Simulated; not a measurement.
## Ta₂O₅: strain energy, fitted

Ta₂O₅, P2/m, a = 3.839 Å, b = 3.860 Å, c = 6.779 Å, β = 106.4°. The structure is a Materials Project entry; whether it is the stable form wasn't checked. The program: PBEsol, PAW, 420 eV, Γ-centred 8×8×4 mesh on 7 atoms, Gaussian smearing 0.02 eV; no spin polarisation. Series: biaxial strain in the a-b plane, c and atoms relaxed; x is the strain in per cent. y is the free energy over the unstrained cell, V0 = 13.769 Å³/atom.

| x (%) | y (meV/atom) |
| --- | --- |
| -3.0 | ? |
| -1.5 | 9.66 |
| 0.0 | 0.00 |
| 1.5 | 9.79 |
| 3.0 | 37.75 |

Question: Fit y = c2 x² + c3 x³ to the other rows, turn c2 into a modulus, and predict the missing energy.

Answer: Least squares on the rows shown. y = 4.2860 x² − 0.029015 x³. In eV per unit strain² c2 is 42.86; M is the biaxial modulus (E = M V0 ε²): 42.86 × 160.2 / (13.769) = 499 GPa. At x = -3.0 the fit asked for gives 39.36 meV/atom. The run gave 30.29 meV/atom, so the fit is 9.07 meV/atom too high, 24 % of the span of the series, against an rms of 0.15 meV/atom on the fitted rows. The row lies outside the fitted range. With a term in x⁴ added, a fit to the same known rows (none to spare) predicts 36.71 meV/atom, which recovers part of the miss; the known rows don't hold the rest.

Spin–orbit coupling is left out, which can shift energies with elements as heavy as these.

Timing: 10 of the runs behind this (inputs of 7 atoms) took 6 s to 2.3 min of wall time each (median 18 s), on 2 threads of Intel Xeon Platinum 8488C (Sapphire Rapids). Among them: PBEsol single point, 6 s; PBEsol cell relaxation (4 runs), 31 s to 2.3 min each. The times give a sense of scale, and aren't a controlled comparison. The hosts were shared, and the program was a development build.
